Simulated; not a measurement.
The calculation used DFT PBE, scalar-relativistic, plane waves, PAW. All cells share a 420 eV cutoff and Γ-centred k meshes spaced at most about 0.3 Å⁻¹ (about 0.25 or finer for metals, 2π included). No spin polarisation in the final relaxations.

These are static total energies at zero pressure. Lower structures may exist.

Question: Which of these relaxed structures of InGaTe2 is the lowest in energy?
A.

```cif
data_structure
_symmetry_space_group_name_H-M 'P4/mmm'
_symmetry_Int_Tables_number 123
_cell_length_a 3.1030
_cell_length_b 3.1030
_cell_length_c 12.6072
_cell_angle_alpha 90.000
_cell_angle_beta 90.000
_cell_angle_gamma 90.000
_cell_volume 121.39
loop_
_atom_site_label
_atom_site_type_symbol
_atom_site_symmetry_multiplicity
_atom_site_Wyckoff_symbol
_atom_site_fract_x
_atom_site_fract_y
_atom_site_fract_z
_atom_site_occupancy
In1 In 1 b 0.00000 0.00000 0.50000 1
Ga1 Ga 1 a 0.00000 0.00000 0.00000 1
Te1 Te 2 g 0.00000 0.00000 0.24394 1
```

B.

```cif
data_structure
_symmetry_space_group_name_H-M 'P4/mmm'
_symmetry_Int_Tables_number 123
_cell_length_a 4.3439
_cell_length_b 4.3439
_cell_length_c 6.0880
_cell_angle_alpha 90.000
_cell_angle_beta 90.000
_cell_angle_gamma 90.000
_cell_volume 114.87
loop_
_atom_site_label
_atom_site_type_symbol
_atom_site_symmetry_multiplicity
_atom_site_Wyckoff_symbol
_atom_site_fract_x
_atom_site_fract_y
_atom_site_fract_z
_atom_site_occupancy
In1 In 1 a 0.00000 0.00000 0.00000 1
Ga1 Ga 1 d 0.50000 0.50000 0.50000 1
Te1 Te 1 c 0.50000 0.50000 0.00000 1
Te2 Te 1 b 0.00000 0.00000 0.50000 1
```

C.

```cif
data_structure
_symmetry_space_group_name_H-M 'I4/mcm'
_symmetry_Int_Tables_number 140
_cell_length_a 8.5622
_cell_length_b 8.5622
_cell_length_c 6.8266
_cell_angle_alpha 90.000
_cell_angle_beta 90.000
_cell_angle_gamma 90.000
_cell_volume 500.47
loop_
_atom_site_label
_atom_site_type_symbol
_atom_site_symmetry_multiplicity
_atom_site_Wyckoff_symbol
_atom_site_fract_x
_atom_site_fract_y
_atom_site_fract_z
_atom_site_occupancy
In1 In 4 a 0.00000 0.00000 0.25000 1
Ga1 Ga 4 b 0.00000 0.50000 0.25000 1
Te1 Te 8 h 0.17100 0.67100 0.00000 1
```

D.

```cif
data_structure
_symmetry_space_group_name_H-M 'I4/mmm'
_symmetry_Int_Tables_number 139
_cell_length_a 6.2816
_cell_length_b 6.2816
_cell_length_c 5.9792
_cell_angle_alpha 90.000
_cell_angle_beta 90.000
_cell_angle_gamma 90.000
_cell_volume 235.93
loop_
_atom_site_label
_atom_site_type_symbol
_atom_site_symmetry_multiplicity
_atom_site_Wyckoff_symbol
_atom_site_fract_x
_atom_site_fract_y
_atom_site_fract_z
_atom_site_occupancy
In1 In 2 a 0.00000 0.00000 0.00000 1
Ga1 Ga 2 b 0.00000 0.00000 0.50000 1
Te1 Te 4 c 0.00000 0.50000 0.00000 1
```

Answer: C. It has space group I4/mcm (No. 140); the next, B, with In and Ga ordered on rock salt sites, space group P4/mmm (No. 123), lies 59 meV/atom higher. Counting Te atoms around Ga and In (those within 1.25 times the shortest such distance or 1.15 times the sum of covalent radii, 1.27 where that leaves under three; the shortest distance is added where it exceeds 1.18 times the sum of covalent radii), the lowest has In 8 from 3.6 Å, Ga 4 and the next has In 6, Ga 6.

These runs have no spin–orbit coupling, which can matter for Te. The I4/mcm cell at 31.3 Å³/atom was relaxed from a Materials Project cell. Cells relaxed within their symmetry can be saddle points. Some candidate types were left out of the draw beforehand, so a known form may be missing.

Time and hardware: 4 of the runs behind this (PBE cell relaxation; inputs of 4 to 8 atoms) took 50 s to 1.7 min of wall time each, on one thread of Intel Xeon 6975P-C (Granite Rapids). Launch command: `dft run input.yaml --threads 1 --pin off --max-ram 2560MiB --backend cpu --events-out ev --progress --plain --runs-dir out`. The hosts were shared, so the times are rough. The program was a development build.
